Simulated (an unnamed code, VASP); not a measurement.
## One calculation of HfB, two programs

```
Hf B
1.0
     0.00000    2.62210    2.62210
     2.62210    0.00000    2.62210
     2.62210    2.62210    0.00000
Hf B
1 1
Cartesian
  3.9332 3.9332 3.9332
  0.0000 0.0000 0.0000
```

Alike in both runs: functional PBE; k mesh 14 × 14 × 14; occupations gaussian, width 0.1 eV; no spin polarisation.

The unnamed code relaxed the structure, and its values are those at the end. VASP's run is a single point on that final structure, the one shown.

```csv
,VASP,unnamed code
version,VASP 6.6.1,unnamed code
potentials or method,"VASP PAW PBE potentials, release 64 (Hf_pv, B)","scalar-relativistic, plane waves, PAW"
plane-wave cutoff (eV),520,420
valence electrons in the cell,13,29
```

|  | VASP | unnamed code | unnamed code less VASP |
| --- | --- | --- | --- |
| gap on the k mesh at the Fermi level (eV) | none | none | - |
| pressure (GPa) | -0.1 | 0.0 | +0.04 |

A gap of «none» marks a metal or a gap that the smearing closes. The two sets of potentials don't hold the same shells in valence.

The runs have no spin-orbit coupling, so splittings on Hf are missing.
